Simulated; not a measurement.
The system is YbAs.

```
Yb As
1.0
     0.00000    2.84900    2.84900
     2.84900    0.00000    2.84900
     2.84900    2.84900    0.00000
Yb As
1 1
Direct
  0.00000 0.00000 0.00000
  0.50000 0.50000 0.50000
```

Program: an electronic-structure code. Alike in all runs: potentials or basis built-in PAW; spin collinear, ferromagnetic start; cell as given; cutoff (eV) 420; smearing fermi-dirac 0.05 eV. Hardware: 2 threads of AMD EPYC 7B13 (Zen 3), with other jobs on the host.

**Question.** Order these runs on this cell by their wall time, lowest first.
A. task single point; level PBE; k mesh 5 × 5 × 5; mesh quality coarse
B. task band structure; level BLYP; k mesh 8 × 8 × 8; points for each segment of the path 14; mesh quality not flagged
C. task band structure; level PBE+U; U Yb f U = 4 eV; k mesh 8 × 8 × 8; points for each segment of the path 14; hubbard projectors ortho-atomic (the default); double counting fll (the default); mesh quality not flagged

**Answer.** A (1.3 s), B (5.9 s), C (30 s).

Caveats: some runs use coarse meshes; the starting moments weren't kept (some runs); the magnetic or orbital state may not be the lowest (some runs).
